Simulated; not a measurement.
The system is Ti2O.

```
CELL_PARAMETERS angstrom
2.91940 0.00000 0.00000
-1.45970 2.52827 0.00000
0.00000 0.00000 4.71300
ATOMIC_POSITIONS crystal
Ti 0.33333 0.66667 0.72126
Ti 0.66667 0.33333 0.27874
O 0.00000 0.00000 0.00000
```

Base run:

```yaml
Program: an electronic-structure code
Functional: LDA
Potentials_or_basis: built-in PAW
Cutoff: 420 eV
Density_cutoff: 1680 eV
k_mesh: 10 × 10 × 6
Occupations: fermi-dirac, width 0.05 eV
Spin: no spin polarisation
Hubbard_terms: Ti d U = 4 eV
```

Its results: band gap on the k mesh none (metal or under the smearing width); pressure 3.7 GPa; largest force 1.310 eV/Å.

Task: The run is repeated on the same cell with these changes: hubbard terms from Ti d U = 4 eV to Ti d U = 2 eV. What comes out?

Result: Band gap on the k mesh none (metal or under the smearing width); pressure 0.8 GPa; largest force 1.373 eV/Å.

Caveats: U without spin polarisation on a metal has little footing; the PAW data sets come from PBE, with cores solved anew for the run's functional, which leaves a small shift of forces and pressure; forces of over 1 eV/Å show positions far from the minimum, so gaps and moduli don't describe the material at rest.

Not every run made on this cell is shown here.

Of two timed runs behind this (LDA+U single point; inputs of 3 atoms), the shorter took 2.1 s of wall time and the longer 2.9 s, on 2 threads of Arm Neoverse V1 or Intel Xeon 6975P-C (Granite Rapids). The hosts were shared with other jobs. The program was a development build.
